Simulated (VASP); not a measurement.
# SnSeS under changes of volume

One of the cells (26.495 Å³/atom); the others are scaled copies at fixed shape and fractional positions:

```
Sn Se S
1.0
     3.78511    0.00000    0.00000
    -1.89255    3.27800    0.00000
     0.00000    0.00000    6.40617
Sn Se S
1 1 1
Direct
  0.33333 0.66667 0.00765
  0.00000 0.00000 0.75771
  0.66667 0.33333 0.23464
```

The cell comes from a database or a generator and needn't be the stable form of this composition.

| Item | Value |
| --- | --- |
| Program | VASP 6.6.1 |
| Functional | PBE |
| Potentials or basis | VASP PAW PBE potentials, release 64 (Sn_d, Se, S) |
| Cutoff | 520 eV |
| k mesh | 8 × 8 × 4 |
| Occupations | fermi-dirac, width 0.05 eV |
| Spin | no spin polarisation |

| volume (Å³/atom) | energy over the lowest point (meV/atom) | pressure (GPa) | gap on the mesh (eV) | largest force (eV/Å) |
| --- | --- | --- | --- | --- |
| 24.417 | 46.91 | 7.0 | 1.10 | 0.950 |
| 24.936 | 27.25 | 5.1 | 1.07 | 0.705 |
| 25.456 | 13.31 | 3.5 | 1.03 | 0.481 |
| 26.495 | ? | ? | ? | ? |
| 27.015 | 0.00 | -0.6 | 0.92 | 0.098 |
| 27.534 | 3.44 | -1.6 | 0.89 | 0.250 |

**Question.** What does the run at 26.495 Å³/atom give?

**Answer.** Energy over the lowest point 0.20 meV/atom; pressure 0.6 GPa; gap on the mesh 0.96 eV; largest force 0.085 eV/Å.

Worked out: A Birch-Murnaghan fit of order 3 (a polynomial in V^(-2/3)) to the other rows has its minimum at 26.78 Å³/atom with B0 = V·E''(V) = 61 GPa and B' = 4.8 at fixed shape and positions, which overstates the stiffness. It gives 0.20 meV/atom at 26.495 Å³/atom, against the run's 0.20, and -dE/dV = 0.7 GPa, against 0.6. A straight line through the other rows of the gap, of slope -1.79 eV per unit of ln V, gives 0.96 eV, against the run's 0.96.

Energies are extrapolated to zero smearing.

Caveats: spin-orbit coupling is left out, which moves the levels of the heavy elements; this functional lacks dispersion, which binds the layers, so the pressure and a relaxed spacing across them are unreliable.

A mesh can miss the band edges.

Timing: 6 timed runs behind this (PBE equation of state; inputs of 3 atoms) took 29 to 60 s of wall time each (median 48 s), on one MPI rank of Intel Xeon Platinum 8559C (Emerald Rapids). Launch command: `mpirun -np 1 vasp_std > vasp.out`. The hosts were shared with other jobs.
